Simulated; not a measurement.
Runs of the program on Sb. The structure is cubic, space group Fm-3m (No. 225). Conventional cell: a = 4.742 Å, b = 4.742 Å, c = 4.742 Å, α = 90.00°, β = 90.00°, γ = 90.00°. Sb (site symmetry m-3m) is surrounded by 12 Sb at 3.35 Å. This isn't the form of Sb at room conditions, which is rhombohedral.

```tsv
task	level	cell	cutoff (eV)	basis error allowed	gap on the mesh (eV)	pressure (GPa)	V0 of scaled cells (Å³/atom)	B0 (GPa)
single point	PBE	as given	156	0.001 eV/atom	none	1.9	-	-
equation of state	r2SCAN	as given	-	0.001 eV/atom	-	-	(b)	58
equation of state	LDA	as given	-	0.001 eV/atom	-	-	25.70	65
single point	PBE	cell strained at random at fixed volume	165	0.001 eV/atom	none	1.8	-	-
equation of state	PBE	as given	-	0.0005 eV/atom	-	-	(a)	58
band structure	PBEsol	as given	156	0.001 eV/atom	-	-1.2	-	-
band structure	PBE	as given	156	0.001 eV/atom	-	1.9	-	-
equation of state	PBEsol	as given	-	0.001 eV/atom	-	-	(c)	63
band structure	LDA	as given	156	0.001 eV/atom	-	-2.3	-	-
```

Alike in all rows: potentials or basis all-electron LAPW, scalar-relativistic; no spin polarisation; k mesh 10 × 10 × 10; smearing fermi-dirac 0.05 eV.

Task: Fill in the values left out.

Result: (a) 27.49; (b) 27.15; (c) 26.15.

Caveats: spin-orbit coupling is left out, which moves the levels of the heavy elements (some runs).

A k mesh can miss the band edges, and the runs leave out spin-orbit coupling on Sb.

A gap of «none» marks a metal or a gap under the smearing width.

Timing: 9 timed runs behind this took 3.4 to 33 s of wall time each (median 22 s), on one thread of Arm Neoverse V1 or Arm Neoverse V2. Of these: LDA band structure, 4.5 s; PBEsol band structure, 4.6 s; PBE single point (2 runs), 3.4 to 27 s each; PBEsol equation of state, 22 s; LDA equation of state, 23 s; r2SCAN equation of state, 33 s. The times give a sense of scale, and aren't a controlled comparison. The hosts were shared, so the times are rough. The program was a development build.
